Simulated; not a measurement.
## Relaxation: TiRu

Run with:

```bash
dft run input.yaml --threads 2 --pin off --max-ram 2560MiB --backend cpu --events-out ev --progress --plain --runs-dir out
```

Input:

```yaml
crystal:
  lattice:
    - [3.036152, 0.0, 0.0]
    - [0.0, 3.036152, 0.0]
    - [0.0, 0.0, 3.036152]
  atoms:
    - { symbol: Ru, position: [0.0, 0.0, 0.0] }
    - { symbol: Ti, position: [0.5, 0.5, 0.5] }
  symmetry: { tolerance: 0.0003 }
kpoints:
  mp_grid: { grid: [8, 8, 8], shift: [0, 0, 0] }
magnetization:
  noncollinear: true
  spin_orbit: true
scf:
  occupations: { method: cold, width: 0.0101 }
  lower_state_search: "off"
hamiltonian:
  pseudopotentials: { kind: paw_fr }
  xc: pbe
basis:
  ecutwfc: 420
  fft_grid_basis: typed
relax:
  max_steps: 80
  cell: { p_target: 20.0 }
output:
  forces: true
  stress: true
  eigenvalues: true
  bader: true
  populations: true
  elf: true
  write_potential: true
  volumetric_format: npy
  dos:
    e_range: [-12, 8]
    de: 0.05
    projected: { site_lists: { Ru: [Ru], Ti: [Ti] } }
    method: { smearing: { sigma: 0.1, scheme: gaussian } }
checkpoint:
  read: saved_state
```

Origin of the cell: a database entry, scaled a little.

The saved state is a converged single point of the same cell.

Steps («new basis» is an SCF on plane waves selected anew at the same cell):

```tsv
step	ΔH (meV/atom)	max force component (eV/Å)	P (GPa)	volume (Å³)	SCF iterations	step was
1	0.0	0.000	10.25	27.99	7	accepted
2	-1.7	0.000	30.52	26.08	7	accepted
3	-16.2	0.000	19.56	27.03	6	accepted
4	-16.2	0.000	20.02	26.99	4	accepted
5	-16.0	0.000	20.04	26.99	7	new basis
```

Step 1, with forces in eV/Å:

```xyz
2
Lattice="3.036 0.000 0.000 0.000 3.036 0.000 0.000 0.000 3.036" Properties=species:S:1:pos:R:3:forces:R:3 pbc="T T T" step=1
Ru    0.000    0.000    0.000    0.000    0.000    0.000
Ti    1.518    1.518    1.518    0.000    0.000    0.000
```

Step 2, with forces in eV/Å:

```xyz
2
Lattice="2.965 0.000 0.000 0.000 2.965 0.000 0.000 0.000 2.965" Properties=species:S:1:pos:R:3:forces:R:3 pbc="T T T" step=2
Ru    0.000    0.000    0.000    0.000    0.000    0.000
Ti    1.483    1.483    1.483    0.000    0.000    0.000
```

Step 3, with forces in eV/Å:

```xyz
2
Lattice="3.001 0.000 0.000 0.000 3.001 0.000 0.000 0.000 3.001" Properties=species:S:1:pos:R:3:forces:R:3 pbc="T T T" step=3
Ru    0.000    0.000    0.000    0.000    0.000    0.000
Ti    1.501    1.501    1.501    0.000    0.000    0.000
```

Step 5, with forces in eV/Å:

```xyz
2
Lattice="3.000 0.000 0.000 0.000 3.000 0.000 0.000 0.000 3.000" Properties=species:S:1:pos:R:3:forces:R:3 pbc="T T T" step=5
Ru    0.000    0.000    0.000    0.000    0.000    0.000
Ti    1.500    1.500    1.500    0.000    0.000    0.000
```

```yaml
Enthalpy_lowered_by: 16.0 meV/atom
Volume_change: -3.56 %
Final_pressure: 20.04 GPa
Relaxation_steps_listed: 5
```

Caveats: no moments, though an odd count or open d shells may carry them; the relaxation held the start's symmetry, so the end may be a saddle point.

It ran for 21 s on 2 threads of Arm Neoverse V2, on a shared host, peak memory 0.48 GiB, from a saved density.
